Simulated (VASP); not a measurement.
Crystal: FeI2.

```xyz
3
Lattice="4.0400 0.0000 0.0000 -2.0200 3.4987 0.0000 0.0000 0.0000 6.7500" Properties=species:S:1:pos:R:3 pbc="T T T"
I     2.0200    1.1662    5.0625
I     0.0000    2.3325    1.6875
Fe    0.0000    0.0000    0.0000
```

Base run:

- Program: VASP 6.6.1
- Functional: revTPSS
- Potentials or basis: VASP PAW PBE potentials, release 64 (I, Fe)
- Cutoff: 520 eV
- k mesh: 8 × 8 × 4
- Occupations: fermi-dirac, width 0.05 eV
- Spin: collinear spin, ferromagnetic start
- Starting moments: [0.0, 0.0, 3.0] μB

Its results: pressure -2.1 GPa; net moment 4.00 μB per cell; site moments I +0.14; Fe +3.46 μB; largest force 0.636 eV/Å.

The run is repeated on the same cell with these changes: functional from revTPSS to TPSS; further incar settings from ALGO = Normal; EDIFF = 1e-07; NBANDS = 22 to ALGO = Normal; EDIFF = 1e-06; NBANDS = 22. What comes out?

Pressure -1.4 GPa; net moment 4.00 μB per cell; site moments I +0.14; Fe +3.45 μB; largest force 0.573 eV/Å.

Caveats: the PAW data sets were made with another functional, which shifts forces and pressure a little; the cell's inner coordinates are idealised or old, which leaves forces on the atoms; this functional lacks dispersion, which binds the layers, so the pressure and a relaxed spacing across them are unreliable.

Wall times with 3 atoms in the input: revTPSS band structure, 10 min; TPSS band structure, 14 min. They ran on one MPI rank of Intel Xeon 6975P-C (Granite Rapids). Launch command: `mpirun -np 1 vasp_std > vasp.out`. The times give a sense of scale, and aren't a controlled comparison. The hosts were shared with other jobs, which can slow a run.
